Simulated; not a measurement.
# TaTi (Cmmm): a series of runs, part 2 of 2

Earlier steps stand in the parts before.

## (4) Relaxation of cell and atoms, PBEsol, target pressure 30 GPa, at which the enthalpy is minimised

File input.yaml:

```yaml
crystal:
  lattice:
    - [1.632875675, -2.29749265, 0.0]
    - [1.632875675, 2.29749265, 0.0]
    - [0.0, 0.0, 4.68412869]
  atoms:
    - { symbol: Ta, position: [0.0, 0.0, 0.0] }
    - { symbol: Ti, position: [0.5, 0.5, 0.5] }
hamiltonian:
  xc: pbesol
  pseudopotentials: { kind: paw }
kpoints:
  mp_grid: { grid: [10, 10, 6] }
scf:
  occupations: { method: fermi_dirac, width: 0.05 }
output:
  forces: true
  stress: true
  eigenvalues: true
relax:
  f_tol: 0.01
  max_steps: 40
  cell: { stress_tol: 0.05, p_target: 30.0 }
```

Potentials or basis: built-in PAW.

Launch:

```console
$ dft run input.yaml --threads 2 --pin off --max-ram 5632MiB --backend cpu --events-out ev --progress --plain --runs-dir out
```

The log of the run:

```text
Warning: RAYON_NUM_THREADS=2 ignored (pool sized by the plan → 2); use --threads N
Engine: dft, x86_64-unknown-linux-gnu
Pseudopotentials: kind: paw
Pseudopotential: Ta, paw, valence charge 13, recommended cutoff 420 eV (normal), Ta.paw
Pseudopotential: Ti, paw, valence charge 12, recommended cutoff 420 eV (normal), Ti.paw
Functional definition: PBEsol
  exchange = pbesol_x
  correlation = pbesol_c
Crystal: 2 atoms, lattice volume = 35.145 Å³
Basis set: ecut = 420 eV, 677 PW (Γ), exchange–correlation on 40×40×64 points (8 copies of the dense FFT grid, shifted against one another)
Bands: 17, of which v1, the nominal top of the filled ones, is band 13 counted from 1 (12 counted from 0)
Symmetry: 8 space group operations
Space group: Cmmm (ITA 65), of the structure as read, at distance tolerance 3.3e-5 Å
k-points: 124 of 600
Non-local potential: Ta, projectors of the file, l = 0: 3, l = 1: 2, l = 2: 2, l = 3: 1
Non-local potential: Ti, projectors of the file, l = 0: 3, l = 1: 2, l = 2: 3, l = 3: 1
PAW form: soft (Blöchl's): semilocal exchange-correlation on the pseudo side does not see the compensation charge
PAW frozen core: Ta, regenerated for the run's functional, and the local potential with it (the file was generated under x = pbe(κ = 0.804, μ = 0.2195149727645171), c = pbe(β = 0.06672455060314922))
PAW frozen core: Ti, regenerated for the run's functional, and the local potential with it (the file was generated under x = pbe(κ = 0.804, μ = 0.2195149727645171), c = pbe(β = 0.06672455060314922))
PAW one-centre angular grid: Ta, 590 points (default); XC on 64 Gauss nodes
PAW one-centre angular grid: Ti, 590 points (default); XC on 64 Gauss nodes
Initial density: superposition of atomic densities (neutral atoms: chi_scale 0, normalization atom), corrected by the library's trained network
Initial wavefunctions: pseudopotential atomic-orbital guess
Functional: x = pbesol(κ = 0.804, μ = 0.12345679012345678), c = pbesol(β = 0.046)
SCF iter   1: F=—  HF=-12280.286077 eV  |F-HF|=—  |Δ(HF+E_count)|=         —  Δρ=1.26e-2  dr2=1.36e-1  ethr=1.77e-3  ⟨swp⟩=4.7  Hψ=8811  notcnv=0
preconditioner: auto → none  [metal: Δε(μ)=0.004 eV  Ē_g=3.986 eV  σ=0.050 eV  W_gap=0.02  n_scr=6 (ndim 8)  ℏωp=18.8 eV  f_vac=0.000  D(μ)=3.84/eV (n_scr^D=42)  sad-step TF]
SCF iter   2: F=—  HF=-12280.283244 eV  |F-HF|=—  |Δ(HF+E_count)|=   2.83e-3  Δρ=1.03e-2  dr2=9.52e-2  ethr=5.44e-4  ⟨swp⟩=1.1  Hψ=3107  notcnv=0
SCF iter   3: F=—  HF=-12280.276370 eV  |F-HF|=—  |Δ(HF+E_count)|=   6.87e-3  Δρ=2.18e-3  dr2=1.95e-3  ethr=3.81e-4  ⟨swp⟩=2.0  Hψ=2642  notcnv=0
SCF iter   4: F=—  HF=-12280.276192 eV  |F-HF|=—  |Δ(HF+E_count)|=   1.78e-4  Δρ=5.46e-4  dr2=8.66e-5  ethr=7.80e-6  ⟨swp⟩=2.4  Hψ=3298  notcnv=0
SCF iter   5: F=—  HF=-12280.276170 eV  |F-HF|=—  |Δ(HF+E_count)|=   2.17e-5  Δρ=1.10e-4  dr2=1.31e-5  ethr=3.46e-7  ⟨swp⟩=2.2  Hψ=2925  notcnv=0
SCF iter   6: F=—  HF=-12280.276169 eV  |F-HF|=—  |Δ(HF+E_count)|=   1.23e-6  Δρ=2.44e-5  dr2=3.14e-7  ethr=5.24e-8  ⟨swp⟩=1.2  Hψ=2139  notcnv=0
SCF iter   7: F=-12280.276169 eV  HF=-12280.276169 eV  |F-HF|=1.21e-8  |Δ(HF+E_count)|=   7.46e-8  Δρ=6.63e-6  dr2=1.68e-8  ethr=4.00e-10  ⟨swp⟩=5.1  Hψ=8332  notcnv=0
SCF 1 converged in 7 iterations: F = -12280.276169 eV  dr2 = 1.68e-8
relax step   1: F+E_penalty+E_count = -12280.27616855 eV  Δ(F+E_penalty+E_count) = +0.000e0 eV  max|allowed force component| = 2.967e-29 eV/Å  Δτ_max = 0.0000 Å  P = -4.329 GPa  Ω = 35.145 Å³  (7 SCF iters, dr2 threshold 1.00e-7 eV, accepted)
Crystal: 2 atoms, lattice volume = 30.425 Å³
[... 92 lines left out ...]
SCF iter   6: F=-12279.901698 eV  HF=-12279.901698 eV  |F-HF|=7.28e-12  |Δ(HF+E_count)|=  1.27e-11  Δρ=1.92e-8  dr2=3.25e-14  ethr=1.00e-12  ⟨swp⟩=1.0  Hψ=4713  notcnv=0
SCF 8 converged in 6 iterations: F = -12279.901698 eV  dr2 = 3.25e-14
relax step   8: F+E_penalty+E_count = -12279.90169778 eV  Δ(F+E_penalty+E_count) = -5.063e-4 eV  max|allowed force component| = 1.627e-30 eV/Å  Δτ_max = 0.0000 Å  P = +30.000 GPa  Ω = 29.426 Å³  energy of the carried Pulay correction = +1.204e-3 eV  (6 SCF iters, dr2 threshold 1.05e-8 eV, accepted)
Basis set: ecut = 420 eV, 605 PW (Γ), exchange–correlation on 36×36×60 points (8 copies of the dense FFT grid, shifted against one another)
Initial wavefunctions: pseudopotential atomic-orbital guess (no wavefunctions were taken with the density)
iter 1 solved again at ethr=5.77e-8 eV; its pass at ethr=3.10e-3 eV (dr2=1.44e-5 eV) is discarded
SCF iter   1: F=—  HF=-12279.900761 eV  |F-HF|=—  |Δ(HF+E_count)|=         —  Δρ=1.93e-4  dr2=1.24e-6  ethr=5.77e-8  ⟨swp⟩=3.0  Hψ=14437  notcnv=0
SCF iter   2: F=—  HF=-12279.900738 eV  |F-HF|=—  |Δ(HF+E_count)|=   2.26e-5  Δρ=9.49e-5  dr2=3.09e-7  ethr=4.94e-9  ⟨swp⟩=2.1  Hψ=3519  notcnv=0
SCF iter   3: F=—  HF=-12279.900739 eV  |F-HF|=—  |Δ(HF+E_count)|=   2.88e-7  Δρ=9.00e-6  dr2=2.43e-8  ethr=1.23e-9  ⟨swp⟩=2.8  Hψ=3452  notcnv=0
SCF iter   4: F=—  HF=-12279.900739 eV  |F-HF|=—  |Δ(HF+E_count)|=   2.59e-9  Δρ=3.35e-6  dr2=2.92e-9  ethr=9.72e-11  ⟨swp⟩=2.6  Hψ=3250  notcnv=0
SCF iter   5: F=—  HF=-12279.900739 eV  |F-HF|=—  |Δ(HF+E_count)|=  2.11e-10  Δρ=9.00e-7  dr2=1.86e-10  ethr=1.17e-11  ⟨swp⟩=1.0  Hψ=2108  notcnv=0
SCF iter   6: F=-12279.900739 eV  HF=-12279.900739 eV  |F-HF|=3.64e-12  |Δ(HF+E_count)|=  7.28e-12  Δρ=1.06e-7  dr2=6.61e-12  ethr=1.00e-12  ⟨swp⟩=4.7  Hψ=8641  notcnv=0
SCF 9 converged in 6 iterations: F = -12279.900739 eV  dr2 = 6.61e-12
relax step   9: F+E_penalty+E_count = -12279.90073856 eV  Δ(F+E_penalty+E_count) = +9.592e-4 eV  max|allowed force component| = 4.881e-30 eV/Å  Δτ_max = 0.0000 Å  P = +29.994 GPa  Ω = 29.426 Å³  stress off target by 8.21e-3 GPa  SCF on the basis re-selected at this cell (its energy is not comparable with the rows above)  (6 SCF iters)
basis re-selected at this cell: Δ(F+E_penalty+E_count) = +9.592e-4 eV, ΔP = -0.006 GPa vs the last step (what re-selecting the basis moved, of the pressure what is left beyond the Pulay correction that the steps carried, after the strain that the cell walked since its last selection, with what the two solves' SCF thresholds leave and, on support functions, any second-order correction that the steps lacked; it is no measure of the basis error at this ecutwfc). The dense FFT grid was sized anew with the basis: this SCF ran on 18×18×30 points, the steps before it on 20×20×32, so part of this shift can come from that change (see relax.cell in the input reference). This SCF's stress stands 8.21e-3 GPa from its target on what of the cell is left free (relax.cell.stress_tol is 5.00e-2 GPa) and its largest allowed force component is 4.88e-30 eV/Å (relax.f_tol is 1.00e-2 eV/Å): within both
SCF converged after 6 iterations
Free energy (F): -12279.900739 eV
Harris-Foulkes:  -12279.900739 eV  (|F-HF|=3.64e-12)
Internal energy: -12279.874777 eV  (E = F + TS)
E sigma→0 (E₀):  -12279.887758 eV
Entropy (-TS):   -0.025962 eV (-12.981 meV/atom)
Fermi energy:    19.460678 eV
--- Per-component energies (eV) ---
  E_band       = -168.424985
  E_kinetic    = 651.057980
  E_local      = -1154.944853  (includes V_loc(G=0)·N_el)
  E_nonlocal   = 30.083747
  E_hartree    = 462.415503
  E_xc         = -317.706878
  E_vxc        = -330.660240  (∫ρ·V_xc dr)
  E_paw        = -9297.267676  (= ΣΔE_a)
  E_vpaw       = -288.792889  (= ΣTr[D̂ρ^β])
  E_aug_tail   = 0.000273  (compensation charges beyond the density's cutoff)
  E_ewald      = -2653.865903
  E_core_change = 0.353031  (= ΣΔE_core)
  E_smearing   = -0.025962  (= −TS)
  E_closure    = 0.000000  (closes the sum)
  Σ components = -12279.900739   (vs F -12279.900739, Δ=0.00e0)
--- Forces (eV/Å), atoms counted from 1 ---
  atom   1  Ta     0.00000000     0.00000000     0.00000000
  atom   2  Ti    -0.00000000     0.00000000     0.00000000
  max |Σ_I F_I| component: 9.17e-30 eV/Å
--- Stress (GPa, compression-positive) ---
       29.992806       0.000000      -0.000000
        0.000000      29.995976       0.000000
       -0.000000       0.000000      29.991785
  P = ⅓ Tr σ = 29.9935 GPa (299.935 kbar)
--- Band table (eV; the first three rows and the last of 124) ---
  k-point 0: bands = ["-47.1467", "-36.2963", "-14.3273", "-13.2330", "-12.8432", "-12.2922", "-12.2642", "-12.1924", "11.9205", "15.3675", "18.0723", "20.3191", "20.3198", "20.5860", "21.7969", "22.7299", "22.8760"]
  k-point 1: bands = ["-47.1465", "-36.2975", "-14.2469", "-13.2167", "-12.8431", "-12.3913", "-12.2836", "-12.1923", "12.2151", "15.4540", "18.1846", "20.2934", "20.4052", "20.6125", "21.0524", "22.6401", "22.8476"]
  k-point 2: bands = ["-47.1461", "-36.2999", "-14.0545", "-13.1818", "-12.8429", "-12.6208", "-12.3246", "-12.1922", "12.9429", "15.5629", "18.4791", "19.8073", "19.9780", "20.1998", "21.4352", "22.3061", "22.7920"]
  k-point 123: bands = ["-46.9252", "-36.0912", "-14.6276", "-13.8533", "-13.5863", "-13.1349", "-12.7083", "-12.5700", "15.6315", "16.8553", "17.5506", "18.2847", "20.8770", "20.8999", "21.4854", "21.8749", "24.4433"]
--- Relaxed structure (8 steps of the walk, 8 accepted, 1 SCFs on fresh bases) ---
  F+E_penalty+E_count = -12279.90073856 eV   max|allowed force component| = 4.881e-30 eV/Å   (the final SCF, on the basis selected at the relaxed cell)
  cell:  # Å, volume = 29.4257 Å³
    - [1.5334302647043654, -2.209075917862751, -8.208326109117704e-33]
    - [1.5334302647043654, 2.209075917862751, 7.056236756221034e-33]
    - [-1.65246346490734e-33, 1.5560697627877454e-32, 4.343316574161162]
  atoms:
    - { symbol: Ta, position: [-6.857395984512795e-35, 1.448627287941264e-34, 6.588873714519077e-83] }
    - { symbol: Ti, position: [0.5, 0.5, 0.5] }
```

Wall time 41 s (2 threads of Intel Xeon at 2.50GHz (Skylake/Cascade Lake), shared host); peak memory 0.42 GiB.

Results:

```
Free energy                                            : -12279.9007 eV
Relaxed volume                                         : 14.71 Å³/atom
Relaxed cell                                           : a = 2.689 Å, b = 2.689 Å, c = 4.343 Å, α = 90.00°, β = 90.00°, γ = 110.47°
Space group after relaxing (to 0.05 Å)                 : Cmmm (No. 65)
Energy change on relaxing (the enthalpy is what falls) : +187.7 meV/atom
Ionic steps                                            : 9
Pressure after relaxing                                : 30.0 GPa
Band gap on the k mesh                                 : none (metal or under the smearing width)
```

Step by step:
| step | energy change (eV) | largest force (eV/Å) | volume (Å³) |
| --- | --- | --- | --- |
| 1 | 0.0000 | 0.0000 | 35.15 |
| 2 | 0.2172 | 0.0000 | 30.43 |
| 3 | 0.4176 | 0.0000 | 29.21 |
| 4 | 0.3781 | 0.0000 | 29.41 |
| 5 | 0.3809 | 0.0000 | 29.39 |
| 6 | 0.3743 | 0.0000 | 29.43 |
| 7 | 0.3750 | 0.0000 | 29.42 |
| 8 | 0.3745 | 0.0000 | 29.43 |
| 9 | 0.3754 | 0.0000 | 29.43 |

Final structure:
```cif
data_structure
_symmetry_space_group_name_H-M 'P 1'
_symmetry_Int_Tables_number 1
_cell_length_a 2.6891
_cell_length_b 2.6891
_cell_length_c 4.3433
_cell_angle_alpha 90.000
_cell_angle_beta 90.000
_cell_angle_gamma 110.467
_cell_volume 29.43
loop_
_atom_site_label
_atom_site_type_symbol
_atom_site_fract_x
_atom_site_fract_y
_atom_site_fract_z
_atom_site_occupancy
Ta1 Ta 0.00000 0.00000 0.00000 1
Ti1 Ti 0.50000 0.50000 0.50000 1
```

Caveat: the volume moved by over 15 %; the plane-wave basis is chosen anew once the cell has moved, so the energies of steps on either side of that aren't comparable; the PAW data sets come from PBE, with cores solved anew for the run's functional, which leaves a small shift of forces and pressure. The run has no spin-orbit coupling, so splittings on Ta are missing.

## (5) Summary

| cell | target pressure (GPa) | gap on the mesh (eV) | pressure (GPa) |
| --- | --- | --- | --- |
| relaxed to 10 GPa | 10 | none | 10.0 |
| relaxed to 20 GPa | 20 | none | 20.0 |
| relaxed to 30 GPa | 30 | none | 30.0 |

Alike in all rows: task relaxation of cell and atoms; level PBEsol; potentials or basis built-in PAW; no spin polarisation; k mesh 10 × 10 × 6; cutoff (eV) 420; smearing fermi-dirac 0.05 eV.

Caveats: the plane-wave basis is chosen anew once the cell has moved, so the energies of steps on either side of that aren't comparable; the PAW data sets come from PBE, with cores solved anew for the run's functional, which leaves a small shift of forces and pressure; the volume moved by over 15 % (some runs).

Absolute energies hang on the potentials; compare differences alone.
